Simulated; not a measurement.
## YAu: from pressures at one cell to lattice constants

```cif
data_structure
_symmetry_space_group_name_H-M 'P 1'
_symmetry_Int_Tables_number 1
_cell_length_a 3.5866
_cell_length_b 3.5866
_cell_length_c 3.5866
_cell_angle_alpha 90.000
_cell_angle_beta 90.000
_cell_angle_gamma 90.000
_cell_volume 46.14
loop_
_atom_site_label
_atom_site_type_symbol
_atom_site_fract_x
_atom_site_fract_y
_atom_site_fract_z
_atom_site_occupancy
Y1 Y 0.50000 0.50000 0.50000 1
Au1 Au 0.00000 0.00000 0.00000 1
```

The runs use the primitive cell with vectors (3.587, 0.000, 0.000), (0.000, 3.587, 0.000), (0.000, 0.000, 3.587) Å, to which the k mesh refers.

Conventional cell: a = 3.587 Å, b = 3.587 Å, c = 3.587 Å, α = 90.00°, β = 90.00°, γ = 90.00°. Around Y (atom 1) lie 8 Au at 3.11 Å. Au (atom 2) is surrounded by 8 Y at 3.11 Å.

The cell is the one relaxed in the Materials Project (mp-11261), not relaxed further here; entries there can be hypothetical.

No spin–orbit coupling, which matters for the heavy atoms here.

All-electron LAPW, scalar-relativistic.

Settings: a Γ-centred 10×10×10 k mesh, Fermi–Dirac smearing of 0.03 eV, basis error target 0.25 meV/atom, no spin polarisation.

With PBE, a Birch–Murnaghan fit over five volumes gives V0 = 23.47 Å³/atom, B0 = 86.4 GPa and B0′ = 4.46. At the listed cell (23.07 Å³/atom) the functionals give these pressures:

```csv
functional,P (GPa)
PBE,1.55
LDA,-5.40
PBEsol,-2.61
r²SCAN,0.07
```

Task: Taking the stiffness at this cell, B = B0 + B0′P = 93.3 GPa, to hold for all functionals, estimate each one's zero-pressure volume for this shape.

Result: Murnaghan's form from the cell, V0 = V (1 − B0′P/B)^(−1/B0′), gives LDA 21.91, PBEsol 22.47, r²SCAN 23.09 Å³/atom, against 23.47 for PBE; in length, LDA -2.3 %, PBEsol -1.4 %, r²SCAN -0.5 % from PBE. Each functional's own stiffness differs, by 20 to 30 % at times, and the shifts of volume are uncertain by as much.

Task: A second r²SCAN run at V/V(cell) = 0.96 gives 4.32 GPa. Use both r²SCAN points to improve its estimate.

Result: The mean modulus over that step is −ΔP/Δln V = 104 GPa. A Murnaghan curve with the same B0′ through both points has B0 = 94 GPa and V0 = 23.09 Å³/atom, which confirms the first estimate of 23.09.

Timing: 9 timed runs behind this (inputs of 2 atoms) took 12 to 36 s of wall time each (median 16 s), on one thread (processor not recorded). The program was a development build.
